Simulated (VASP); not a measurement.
ZrOs:

```
Zr Os
1.0
     3.26300    0.00000    0.00000
     0.00000    3.26300    0.00000
     0.00000    0.00000    3.26300
Zr Os
1 1
Direct
  0.50000 0.50000 0.50000
  0.00000 0.00000 0.00000
```

The cell isn't the ideal one: cell and atoms relaxed from 1.0 times the given volume, LAPW in place of PAW files.

```yaml
Program: VASP 6.6.1
Task: relaxation of cell and atoms
Functional: PBEsol
Potentials_or_basis: VASP PAW PBE potentials, release 64 (Zr_sv, Os)
Cutoff: 600 eV
k_mesh: 10 × 10 × 10
Occupations: fermi-dirac, width 0.05 eV
Spin: no spin polarisation
```

At the start: pressure -3.3 GPa; volume 17.37 Å³/atom.

Q: Where does the relaxation end?

A: Over 3 steps the energy falls by 2.7 meV/atom and the volume is 17.12 Å³/atom (-1.5 %); space group Pm-3m (No. 221, to 0.05 Å).

The path:
| step | energy change (eV) | largest force (eV/Å) | pressure (GPa) | volume (Å³) |
| --- | --- | --- | --- | --- |
| 1 | 0.0000 | 0.0000 | -3.32 | 34.74 |
| 2 | 0.0306 | 0.0000 | 9.41 | 32.96 |
| 3 | -0.0054 | 0.0000 | -0.04 | 34.24 |

Final structure:
```
CELL_PARAMETERS angstrom
3.24709 0.00000 0.00000
0.00000 3.24709 0.00000
0.00000 0.00000 3.24709
ATOMIC_POSITIONS crystal
Zr 0.50000 0.50000 0.50000
Os 0.00000 0.00000 0.00000
```

Caveat: the PAW data sets were made with another functional, which shifts forces and pressure a little.

The PBEsol cell relaxation behind this (2 atoms in its input) took 37 s of wall time on one MPI rank of Intel Xeon 6975P-C (Granite Rapids). Command: `mpirun -np 1 vasp_std > vasp.out`. The host was shared, so the time is rough.
